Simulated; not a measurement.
# InPS4: Wannier functions and tight-binding models, part 2 of 4

Where do the localised orbitals of InPS4 sit, how far are they spread, and how do the settings change that? The runs, in order: PBE, anion s p, 4×4×4; PBE, anion s p, 6×6×6; PBE, anion p, 4×4×4; PBE, all s p, disentangled, 4×4×4; PBE, cation s and anion p, disentangled, 4×4×4; r2SCAN, anion s p, 4×4×4; r2SCAN, anion p, 4×4×4; r2SCAN, all s p, disentangled, 4×4×4 (level, trial orbitals, Wannier mesh).

Plane waves, PAW; no spin-orbit coupling unless a run is so named.

## 4. PBE, anion p, 4×4×4

The input, input.yaml:

```yaml
crystal:
  lattice:
    - [-2.8834913053, 2.8834913053, 4.5104629513]
    - [2.8834913053, -2.8834913053, 4.5104629513]
    - [2.8834913053, 2.8834913053, -4.5104629513]
  atoms:
    - { symbol: In, position: [0.0, 0.0, 0.0] }
    - { symbol: P, position: [0.25, 0.75, 0.5] }
    - { symbol: S, position: [0.3613109338, 0.4353892199, 0.5355363233] }
    - { symbol: S, position: [0.5646107801, 0.1001471034, 0.9259217139] }
    - { symbol: S, position: [0.8998528966, 0.8257746105, 0.4644636767] }
    - { symbol: S, position: [0.1742253895, 0.6386890662, 0.0740782861] }
kpoints:
  mp_grid: { grid: [6, 6, 6] }
  band_path:
    path:
      - [[0.0, 0.0, 0.0], [1.970502452184e-18, -1.970502452184e-18, 0.5], [0.25, 0.25, 0.25], [1.4013429925e-17, 0.5, -1.4013429925e-17], [0.0, 0.0, 0.0], [0.5, 0.5, -0.5], [0.35217274497, 0.64782725503, -0.35217274497]]
      - [[-0.35217274497, 0.35217274497, 0.35217274497], [0.0, 0.0, 0.0]]
      - [[1.970502452184e-18, -1.970502452184e-18, 0.5], [-0.2043454899401, 0.2043454899401, 0.5]]
      - [[0.5, 0.5, -0.2043454899401], [0.5, 0.5, -0.5]]
    npoints: 10
hamiltonian:
  xc: pbe
scf:
  occupations: { method: fixed }
  n_extra_bands: 6
output:
  forces: false
  stress: false
  eigenvalues: true
  wannier:
    kmesh: [4, 4, 4]
    projections: [{ species: S, l: p, shell: 3 }, { species: P, l: p, shell: 3 }]
    minimise: true
    write_hr: true
    conv_tol: 1.0e-08
    max_iter: 3000
  write_density: true
  write_potential: true
  elf: true
  volumetric_format: npy
```

On the command line:

```
$ dft run input.yaml --threads 2 --pin off --max-ram 20275MiB --backend cpu --events-out ev --progress --plain --runs-dir out
```

Standard output:

```text
scf.n_extra_bands = 6 over 21 filled bands (N_el = 42.0): the run solves 27 bands
[... 10 set-up lines as earlier in the session ...]
Crystal: 6 atoms, lattice volume = 150.009 Å³
Basis set: ecut = 420 eV, 2911 PW (Γ)
Bands: 27, of which v1, the nominal top of the filled ones, is band 21 counted from 1 (20 counted from 0)
[... 2 set-up lines as earlier in the session ...]
k-points: 36 of 216 (time reversal used)
[... 10 set-up lines as earlier in the session ...]
SCF iter   1: F=—  HF=-9963.982959 eV  |F-HF|=—  |Δ(HF+E_count)|=         —  Δρ=1.23e-3  dr2=1.50e-3  ethr=1.77e-3  ⟨swp⟩=5.4  Hψ=4397  notcnv=0  defer=142
preconditioner: auto → Resta (q_TF=auto, 2.207 Å⁻¹)  ε∞=3.9  [insulator: Δε(μ)=2.417 eV  Ē_g=11.632 eV  n_scr=26 (ndim 8)  ℏωp=19.6 eV  f_vac=0.040  ε∞_Penn≈3.9]
SCF iter   2: F=—  HF=-9963.982550 eV  |F-HF|=—  |Δ(HF+E_count)|=   4.08e-4  Δρ=7.48e-4  dr2=7.49e-4  ethr=3.58e-6  ⟨swp⟩=3.1  Hψ=2454  notcnv=0  defer=144
SCF iter   3: F=—  HF=-9963.982839 eV  |F-HF|=—  |Δ(HF+E_count)|=   2.89e-4  Δρ=2.80e-4  dr2=6.95e-5  ethr=1.78e-6  ⟨swp⟩=2.0  Hψ=1376  notcnv=0  defer=144
SCF iter   4: F=—  HF=-9963.983007 eV  |F-HF|=—  |Δ(HF+E_count)|=   1.67e-4  Δρ=7.30e-5  dr2=1.15e-5  ethr=1.65e-7  ⟨swp⟩=2.0  Hψ=1678  notcnv=0  defer=126
SCF iter   5: F=—  HF=-9963.983008 eV  |F-HF|=—  |Δ(HF+E_count)|=   1.09e-6  Δρ=3.15e-5  dr2=2.55e-6  ethr=2.73e-8  ⟨swp⟩=2.3  Hψ=1607  notcnv=0  defer=134
SCF iter   6: F=-9963.983008 eV  HF=-9963.983008 eV  |F-HF|=1.00e-8  |Δ(HF+E_count)|=   5.36e-8  Δρ=5.60e-6  dr2=7.11e-8  ethr=2.38e-10  ⟨swp⟩=10.1  Hψ=5325  notcnv=0
SCF 1 converged in 6 iterations: F = -9963.983008 eV  dr2 = 7.11e-8
NSCF: frozen V_eff on 94 k-points
NSCF: frozen V_eff on 16 k-points
the Wannier pass solved 16 of the 64 points of its mesh, and has the states at the others by symmetry: states obtained by the crystal's operations at points that were solved too leave a residual of 1.42e-13 eV (read by the count's bands and the next), within 1.11e-5 eV
NSCF: frozen V_eff on 16 k-points
the Wannier pass solved 16 of the 64 points of its mesh, and has the states at the others by symmetry: states obtained by the crystal's operations at points that were solved too leave a residual of 7.91e-14 eV (read by the count's bands and the next), within 1.11e-5 eV
SCF converged after 6 iterations
Free energy (F): -9963.983008 eV
Harris-Foulkes:  -9963.983008 eV  (|F-HF|=1.00e-8)
Internal energy: -9963.983008 eV  (E = F + TS)
E sigma→0 (E₀):  -9963.983008 eV
Fermi energy:    3.985121 eV
--- Per-component energies (eV) ---
  E_band       = -146.364626
  E_kinetic    = 743.142794
  E_local      = -2329.347013  (includes V_loc(G=0)·N_el)
  E_nonlocal   = 515.561883
  E_hartree    = 883.342259
  E_xc         = -664.558196
  E_vxc        = -508.822494  (∫ρ·V_xc dr)
  E_paw        = -7127.259489  (= ΣΔE_a)
  E_vpaw       = -333.582084  (= ΣTr[D̂ρ^β])
  E_aug_tail   = 0.000036  (compensation charges beyond the density's cutoff)
  E_ewald      = -1984.865282
  E_smearing   = -0.000000  (= −TS)
  E_closure    = 0.000000  (closes the sum)
  Σ components = -9963.983008   (vs F -9963.983008, Δ=0.00e0)
--- Band table (eV; the first three rows and the last of 36) ---
  k-point 0: bands = ["-11.2989", "-10.1691", "-10.0857", "-10.0857", "-9.8514", "-9.8448", "-7.9663", "-7.9663", "-7.5112", "-4.6504", "-1.1208", "-1.1208", "-0.4435", "0.0888", "0.9907", "2.1740", "2.6162", "2.6162", "3.3481", "3.3481", "3.5785", "6.4086", "7.2073", "7.7343", "8.8902", "8.8902", "9.6885"]
  k-point 1: bands = ["-11.2713", "-10.1767", "-10.0804", "-10.0369", "-9.8507", "-9.8436", "-8.0946", "-7.9990", "-7.5760", "-4.4450", "-1.4653", "-1.0063", "-0.4790", "0.5350", "1.0894", "2.2476", "2.5180", "2.5945", "3.1513", "3.2723", "3.3788", "6.8350", "7.3670", "7.8694", "8.7799", "8.8902", "9.6702"]
  k-point 2: bands = ["-11.2186", "-10.1939", "-10.0683", "-9.9161", "-9.8456", "-9.8412", "-8.3446", "-8.0415", "-7.7414", "-3.9936", "-1.9520", "-0.7037", "-0.5670", "0.8781", "1.3331", "1.9553", "2.3097", "2.7172", "3.1569", "3.2204", "3.6857", "6.8679", "7.2941", "8.0532", "8.6227", "8.8348", "9.2895"]
  k-point 35: bands = ["-11.2119", "-10.0598", "-10.0598", "-9.9270", "-9.8815", "-9.7915", "-8.3992", "-8.0840", "-8.0840", "-3.5263", "-1.5361", "-0.5194", "-0.5194", "0.0295", "1.8457", "1.9877", "2.1876", "2.1876", "3.1900", "3.5652", "3.5652", "6.5904", "6.8937", "7.6959", "7.6959", "9.0215", "9.3893"]
Wannier search: line search 1 of at most 3000: gauge-dependent spread (as the search counts it) 4.0045564 Å², largest recent change 1.3e0 Å² and fall left 7.0e-3 Å² against conv_tol 1.0e-8 Å², 0 stops escaped
```

It took 14 s on 2 threads of AMD EPYC 7R13 (Zen 3), shared host; peak memory 0.73 GiB.

wannier.win, as written (k points left out):

```
! dft wannier90 interface
! projections by site (counted from 0) and shell: 2 3P, 3 3P, 4 3P, 5 3P, 1 3P
! states of the run's bands (counted from 1): 11-21, combinations of 22-28
! their least projectability: 0.2199
num_bands = 15
num_wann  = 15
num_iter  = 2000
conv_tol = 1e-8
conv_window = 5
guiding_centres = true
ws_search_size = 2 2 3
write_hr = true

begin unit_cell_cart
Ang
  -2.8834913053  2.8834913053  4.5104629513
  2.8834913053  -2.8834913053  4.5104629513
  2.8834913053  2.8834913053  -4.5104629513
end unit_cell_cart

begin atoms_frac
In  0.0  0.0  0.0
P  0.25  0.75  0.5
S  0.3613109338  0.4353892199  0.5355363233
S  0.5646107801  0.1001471034  0.9259217139
S  0.8998528966  0.8257746105  0.4644636767
S  0.1742253895  0.6386890662  0.0740782861
end atoms_frac

mp_grid = 4 4 4
```

wannier.win names the bands that the functions span: 11-21, combinations of 22-28 (counted from 1; 21 are filled). Combinations are drawn from entangled bands, so such a model needn't follow any one band.

The head of wannier.spreads.toml:

```toml
omega_i_ang2 = 39.881560563986696
omega_d_ang2 = 0.04247874464552985
omega_od_ang2 = 3.7330857191006714
omega_total_ang2 = 43.657125027732896
least_projectability = 0.21985302021709352
b_vectors_match_mmn = true
n_iter = 33
converged = true
rejected_fitted_steps = 0
```

The functions (centres in Å, on-site energies from the top of the filled bands):

```
 n      x       y       z  spread (Å²)  on-site (eV)  nearest atoms  distance (Å)
 1  1.754   1.170   1.187        3.425        -0.609             S3          0.16
 2  1.556   1.158   1.064        2.521        -2.213             S3          0.29
 3  1.692   1.268   1.181        1.931        -0.810             S3          0.09
 4  1.169   4.013  -1.186        3.439        -0.577             S4          0.16
 5  1.269   4.075  -1.180        1.938        -0.801             S4          0.09
 6  1.158   4.210  -1.065        2.520        -2.205             S4          0.29
 7  1.129   1.714   5.698        3.425        -0.609             S5          0.16
 8  1.327   1.726   5.575        2.521        -2.213             S5          0.29
 9  1.191   1.615   5.691        1.931        -0.810             S5          0.09
10  1.715  -1.130   3.324        3.439        -0.577             S6          0.16
11  1.615  -1.191   3.330        1.938        -0.801             S6          0.09
12  1.725  -1.327   3.446        2.520        -2.205             S6          0.29
13  2.717  -0.084   2.148        3.798         1.042             P2          0.22
14  2.883   0.000   2.470        4.514         1.148             P2          0.21
15  3.050   0.084   2.148        3.798         1.042             P2          0.22
```

The largest hoppings ⟨m, 0|H|n, R⟩, one of each Hermitian pair (signs follow the phases of the functions):

```csv
m,n,R,distance (Å),t (eV)
10,15,0 0 0,2.15,-2.607
13,4,0 1 0,2.15,2.607
1,14,0 0 0,2.07,2.386
7,14,1 0 0,2.07,-2.386
7,13,1 0 0,1.94,1.691
1,15,0 0 0,1.94,-1.691
14,6,0 1 0,2.01,1.570
12,14,0 0 0,2.01,1.570
```

Interpolated bands at the corners of the path, eV from the top of the filled bands (the lowest 7 left out):

```
point     e8     e9    e10    e11   e12   e13   e14   e15
    Γ  -1.37  -0.64  -0.64  -0.41  3.51  3.75  4.91  4.91
    X  -1.30  -0.66  -0.56   0.00  3.16  3.95  4.45  5.29
    P  -1.21  -0.60  -0.51  -0.37  3.09  3.85  4.45  4.90
    N  -1.33  -1.12  -0.43  -0.30  3.46  4.13  4.47  5.37
    Γ  -1.37  -0.64  -0.64  -0.41  3.51  3.75  4.91  4.91
    M  -1.80  -0.80  -0.42  -0.42  2.61  3.71  3.71  5.04
    S  -1.17  -0.99  -0.63  -0.22  2.87  3.83  4.50  4.82
  S_0  -1.17  -0.99  -0.63  -0.22  2.87  3.83  4.50  4.82
    Γ  -1.37  -0.64  -0.64  -0.41  3.51  3.75  4.91  4.91
    X  -1.30  -0.66  -0.56   0.00  3.16  3.95  4.45  5.29
    R  -1.28  -0.86  -0.46  -0.18  3.07  4.10  4.31  4.59
    G  -1.28  -0.86  -0.46  -0.18  3.07  4.10  4.30  4.59
    M  -1.80  -0.80  -0.42  -0.42  2.61  3.71  3.71  5.04
```

Along the path each interpolated band stays within 0.02, 0.04, 0.03, 0.01, 0.01, 0.03, 0.01, 0.01, 0.03, 0.02, 0.02, 0.24 and so on, 0.45 at most for the rest, eV of the nearest computed level, from the lowest band up.

The least projectability is 0.22: some state is hardly reached by the trial orbitals.

## 5. PBE, all s p, disentangled, 4×4×4

Edit input.yaml of step 4 so:

```diff
@@ -25,3 +25,3 @@
   occupations: { method: fixed }
-  n_extra_bands: 6
+  n_extra_bands: 24
 output:
@@ -32,3 +32,9 @@
     kmesh: [4, 4, 4]
-    projections: [{ species: S, l: p, shell: 3 }, { species: P, l: p, shell: 3 }]
+    projections:
+      - { species: S, l: s, shell: 3 }
+      - { species: S, l: p, shell: 3 }
+      - { species: P, l: s, shell: 3 }
+      - { species: P, l: p, shell: 3 }
+      - { species: In, l: s, shell: 5 }
+      - { species: In, l: p, shell: 5 }
     minimise: true
@@ -37,5 +43,2 @@
     max_iter: 3000
-  write_density: true
-  write_potential: true
-  elf: true
-  volumetric_format: npy
+    disentanglement: { window: [-22.01, 22.41], frozen_window: [-4.01, 7.91] }
```

On the command line:

```
$ dft run input.yaml --threads 2 --pin off --max-ram 20275MiB --backend cpu --events-out ev --progress --plain --runs-dir out
```

Standard output:

```text
scf.n_extra_bands = 24 over 21 filled bands (N_el = 42.0): the run solves 45 bands
[... 10 set-up lines as earlier in the session ...]
Crystal: 6 atoms, lattice volume = 150.009 Å³
Basis set: ecut = 420 eV, 2911 PW (Γ)
Bands: 45, of which v1, the nominal top of the filled ones, is band 21 counted from 1 (20 counted from 0)
[... 2 set-up lines as earlier in the session ...]
k-points: 36 of 216 (time reversal used)
[... 10 set-up lines as earlier in the session ...]
SCF iter   1: F=—  HF=-9963.983804 eV  |F-HF|=—  |Δ(HF+E_count)|=         —  Δρ=1.21e-3  dr2=1.57e-3  ethr=1.77e-3  ⟨swp⟩=5.4  Hψ=6396  notcnv=0  defer=782
preconditioner: auto → Resta (q_TF=auto, 2.207 Å⁻¹)  ε∞=2.4  [insulator: Δε(μ)=2.417 eV  Ē_g=16.327 eV  n_scr=26 (ndim 8)  ℏωp=19.6 eV  f_vac=0.040  ε∞_Penn≈2.4]
SCF iter   2: F=—  HF=-9963.982688 eV  |F-HF|=—  |Δ(HF+E_count)|=   1.12e-3  Δρ=8.05e-4  dr2=1.22e-3  ethr=3.75e-6  ⟨swp⟩=3.4  Hψ=3051  notcnv=0  defer=792
SCF iter   3: F=—  HF=-9963.982777 eV  |F-HF|=—  |Δ(HF+E_count)|=   8.90e-5  Δρ=3.48e-4  dr2=9.68e-5  ethr=2.89e-6  ⟨swp⟩=2.0  Hψ=1428  notcnv=0  defer=792
SCF iter   4: F=—  HF=-9963.982991 eV  |F-HF|=—  |Δ(HF+E_count)|=   2.14e-4  Δρ=1.25e-4  dr2=2.58e-5  ethr=2.30e-7  ⟨swp⟩=2.2  Hψ=1597  notcnv=0  defer=749
SCF iter   5: F=—  HF=-9963.983009 eV  |F-HF|=—  |Δ(HF+E_count)|=   1.85e-5  Δρ=5.83e-5  dr2=1.11e-5  ethr=6.15e-8  ⟨swp⟩=2.4  Hψ=1698  notcnv=0  defer=777
SCF iter   6: F=—  HF=-9963.983008 eV  |F-HF|=—  |Δ(HF+E_count)|=   1.54e-6  Δρ=1.33e-5  dr2=5.69e-7  ethr=2.65e-8  ⟨swp⟩=2.1  Hψ=1291  notcnv=0  defer=788
SCF iter   7: F=-9963.983008 eV  HF=-9963.983008 eV  |F-HF|=1.92e-8  |Δ(HF+E_count)|=   4.84e-8  Δρ=2.92e-6  dr2=2.90e-8  ethr=2.38e-10  ⟨swp⟩=12.1  Hψ=12265  notcnv=0
SCF 1 converged in 7 iterations: F = -9963.983008 eV  dr2 = 2.90e-8
NSCF: frozen V_eff on 94 k-points
NSCF: frozen V_eff on 16 k-points
the Wannier pass solved 16 of the 64 points of its mesh, and has the states at the others by symmetry: states obtained by the crystal's operations at points that were solved too leave a residual of 2.23e-13 eV (read by the count's bands and the next), within 1.11e-5 eV
NSCF: frozen V_eff on 16 k-points
the Wannier pass solved 16 of the 64 points of its mesh, and has the states at the others by symmetry: states obtained by the crystal's operations at points that were solved too leave a residual of 3.32e-13 eV (read by the count's bands and the next), within 1.11e-5 eV
SCF converged after 7 iterations
Free energy (F): -9963.983008 eV
Harris-Foulkes:  -9963.983008 eV  (|F-HF|=1.92e-8)
Internal energy: -9963.983008 eV  (E = F + TS)
E sigma→0 (E₀):  -9963.983008 eV
Fermi energy:    3.985114 eV
--- Per-component energies (eV) ---
  E_band       = -146.362998
  E_kinetic    = 743.144205
  E_local      = -2329.345153  (includes V_loc(G=0)·N_el)
  E_nonlocal   = 515.560753
  E_hartree    = 883.340123
  E_xc         = -664.558673
  E_vxc        = -508.823090  (∫ρ·V_xc dr)
  E_paw        = -7127.259017  (= ΣΔE_a)
  E_vpaw       = -333.581546  (= ΣTr[D̂ρ^β])
  E_aug_tail   = 0.000036  (compensation charges beyond the density's cutoff)
  E_ewald      = -1984.865282
  E_smearing   = -0.000000  (= −TS)
  E_closure    = 0.000000  (closes the sum)
  Σ components = -9963.983008   (vs F -9963.983008, Δ=0.00e0)
--- Band table (eV; the first three rows and the last of 36) ---
  k-point 0: bands = ["-11.2989", "-10.1689", "-10.0855", "-10.0855", "-9.8512", "-9.8446", "-7.9663", "-7.9663", "-7.5112", "-4.6504", "-1.1208", "-1.1208", "-0.4435", "0.0888", "0.9907", "2.1740", "2.6162", "2.6162", "3.3481", "3.3481", "3.5784", "6.4087", "7.2074", "7.7343", "8.8902", "8.8902", "9.6885", "10.7574", "11.0157", "11.0157", "11.8871", "13.0685", "13.2283", "13.6901", "13.9335", "13.9335", "14.5724", "15.9475", "15.9475", "16.6841", "16.6841", "16.8185", "17.0651", "17.9647", "18.1999"]
  k-point 1: bands = ["-11.2713", "-10.1766", "-10.0802", "-10.0367", "-9.8505", "-9.8435", "-8.0946", "-7.9990", "-7.5760", "-4.4450", "-1.4653", "-1.0063", "-0.4791", "0.5350", "1.0894", "2.2476", "2.5179", "2.5944", "3.1513", "3.2722", "3.3788", "6.8350", "7.3670", "7.8694", "8.7799", "8.8902", "9.6703", "10.3952", "10.8572", "11.5633", "12.0443", "12.6257", "12.8190", "13.1382", "13.9697", "14.1755", "14.4300", "15.5481", "15.9970", "16.1140", "16.3444", "16.5087", "16.9928", "17.5670", "17.8942"]
  k-point 2: bands = ["-11.2186", "-10.1937", "-10.0681", "-9.9159", "-9.8454", "-9.8410", "-8.3446", "-8.0415", "-7.7414", "-3.9936", "-1.9519", "-0.7038", "-0.5671", "0.8781", "1.3332", "1.9553", "2.3097", "2.7172", "3.1569", "3.2204", "3.6857", "6.8679", "7.2942", "8.0532", "8.6227", "8.8348", "9.2896", "10.1240", "11.4098", "11.6290", "12.0547", "12.4330", "12.4645", "13.0433", "13.7720", "14.1850", "14.3762", "15.0689", "15.4837", "15.8489", "16.0456", "16.6299", "17.2563", "17.5760", "17.7498"]
  k-point 35: bands = ["-11.2119", "-10.0596", "-10.0596", "-9.9268", "-9.8813", "-9.7914", "-8.3993", "-8.0840", "-8.0840", "-3.5263", "-1.5361", "-0.5194", "-0.5194", "0.0295", "1.8457", "1.9877", "2.1876", "2.1876", "3.1900", "3.5652", "3.5652", "6.5904", "6.8937", "7.6959", "7.6959", "9.0215", "9.3893", "11.1105", "11.1105", "11.1427", "11.2700", "13.1379", "13.1379", "13.4791", "13.7588", "14.3911", "15.9295", "16.0939", "16.0939", "16.3219", "16.3398", "16.5942", "17.3748", "17.3748", "17.4777"]
Wannier search: line search 1 of at most 3000: gauge-dependent spread (as the search counts it) 13.5457649 Å², largest recent change 3.9e0 Å² and fall left 2.0e-2 Å² against conv_tol 1.0e-8 Å², 0 stops escaped
```

It took 34 s on 2 threads of AMD EPYC 7R13 (Zen 3), shared host; peak memory 0.8 GiB.

The windows are typed on the program's own energy scale, on which the last band filled by count tops at 3.99 eV.

The head of wannier.spreads.toml:

```toml
omega_i_ang2 = 27.43266674937948
omega_d_ang2 = 0.0036101661687698424
omega_od_ang2 = 4.640568757145654
omega_total_ang2 = 32.0768456726939
least_projectability = 0.7086492023002622
b_vectors_match_mmn = true
n_iter = 49
converged = true
rejected_fitted_steps = 4
dis_converged = true
dis_n_iter = 541
dis_n_moved = 0
dis_level_miss = 0.005880005174951528
```

The functions (centres in Å, on-site energies from the top of the filled bands):

```csv
n,x,y,z,spread (Å²),on-site (eV),nearest atoms,distance (Å)
1,2.016,1.000,0.864,1.197,-3.620,S3,0.52
2,1.000,3.751,-0.864,1.197,-3.620,S4,0.52
3,0.868,1.883,5.375,1.197,-3.620,S5,0.52
4,1.883,-0.868,3.646,1.197,-3.620,S6,0.52
5,1.443,1.064,1.487,1.151,-3.604,S3,0.52
6,2.116,1.590,1.487,1.193,-2.797,S3,0.54
7,1.523,1.642,0.922,1.351,-2.792,S3,0.47
8,1.064,4.324,-1.487,1.151,-3.604,S4,0.52
9,1.642,4.244,-0.922,1.351,-2.792,S4,0.47
10,1.590,3.651,-1.487,1.193,-2.797,S4,0.54
11,1.441,1.820,5.998,1.151,-3.604,S5,0.52
12,0.767,1.294,5.997,1.193,-2.797,S5,0.54
13,1.360,1.242,5.433,1.351,-2.792,S5,0.47
14,1.820,-1.441,3.023,1.151,-3.604,S6,0.52
15,1.242,-1.360,3.588,1.351,-2.792,S6,0.47
16,1.294,-0.767,3.023,1.193,-2.797,S6,0.54
17,3.315,0.344,1.854,1.304,-1.347,P2,0.68
18,3.228,-0.431,2.657,1.304,-1.347,P2,0.68
19,2.452,-0.344,1.854,1.304,-1.347,P2,0.68
20,2.539,0.431,2.657,1.304,-1.347,P2,0.68
21,-0.562,-0.497,-0.561,1.823,2.667,In1,0.94
22,-0.497,0.562,0.561,1.823,2.667,In1,0.94
23,0.562,0.497,-0.561,1.823,2.667,In1,0.94
24,0.497,-0.562,0.561,1.823,2.667,In1,0.94
```

The largest hoppings ⟨m, 0|H|n, R⟩, one of each Hermitian pair (moduli):

| m | n | R | distance (Å) | |t| (eV) |
| --- | --- | --- | --- | --- |
| 4 | 14 | 0 0 0 | 0.85 | 2.968 |
| 3 | 11 | 0 0 0 | 0.85 | 2.968 |
| 1 | 5 | 0 0 0 | 0.85 | 2.968 |
| 2 | 8 | 0 0 0 | 0.85 | 2.968 |
| 3 | 12 | 0 0 0 | 0.86 | 2.712 |
| 4 | 16 | 0 0 0 | 0.86 | 2.712 |
| 2 | 10 | 0 0 0 | 0.86 | 2.712 |
| 1 | 6 | 0 0 0 | 0.86 | 2.712 |
| 14 | 16 | 0 0 0 | 0.85 | 2.674 |
| 5 | 6 | 0 0 0 | 0.85 | 2.674 |
| 8 | 10 | 0 0 0 | 0.85 | 2.674 |
| 11 | 12 | 0 0 0 | 0.85 | 2.674 |
| 17 | 19 | 0 0 0 | 1.10 | 2.493 |
| 18 | 20 | 0 0 0 | 1.10 | 2.493 |

Interpolated bands at the corners of the path, eV from the top of the filled bands (the lowest 16 left out):

| point | e17 | e18 | e19 | e20 | e21 | e22 | e23 | e24 |
| --- | --- | --- | --- | --- | --- | --- | --- | --- |
| Γ | 2.42 | 3.22 | 3.75 | 5.11 | 5.11 | 6.22 | 7.86 | 7.86 |
| X | 2.52 | 3.16 | 3.98 | 4.85 | 5.17 | 6.00 | 6.78 | 7.48 |
| P | 2.81 | 3.09 | 3.85 | 4.50 | 5.66 | 6.48 | 6.78 | 6.89 |
| N | 2.82 | 3.48 | 4.20 | 4.61 | 5.95 | 6.11 | 6.60 | 7.61 |
| Γ | 2.42 | 3.22 | 3.75 | 5.11 | 5.11 | 6.22 | 7.86 | 7.86 |
| M | 2.61 | 2.91 | 3.71 | 3.71 | 5.40 | 6.03 | 7.48 | 7.48 |
| S | 2.82 | 2.94 | 3.70 | 4.77 | 5.20 | 6.03 | 7.15 | 7.61 |
| S_0 | 2.82 | 2.94 | 3.70 | 4.77 | 5.20 | 6.03 | 7.15 | 7.61 |
| Γ | 2.42 | 3.22 | 3.75 | 5.11 | 5.11 | 6.22 | 7.86 | 7.86 |
| X | 2.52 | 3.16 | 3.98 | 4.85 | 5.17 | 6.00 | 6.78 | 7.48 |
| R | 2.72 | 3.10 | 4.12 | 4.63 | 4.99 | 5.97 | 7.23 | 7.39 |
| G | 2.72 | 3.10 | 4.12 | 4.63 | 4.99 | 5.97 | 7.23 | 7.39 |
| M | 2.61 | 2.91 | 3.71 | 3.71 | 5.40 | 6.03 | 7.48 | 7.48 |

Along the path each interpolated band stays within 0.31, 0.10, 0.07, 0.04, 0.01, 0.00, 0.01, 0.01, 0.01, 0.01, 0.01, 0.00 and so on, 0.83 at most for the rest, eV of the nearest computed level, from the lowest band up; bands outside the frozen window needn't match, and between the mesh's points a coarse mesh lets the others stray too.

[end of part 2 of 4]
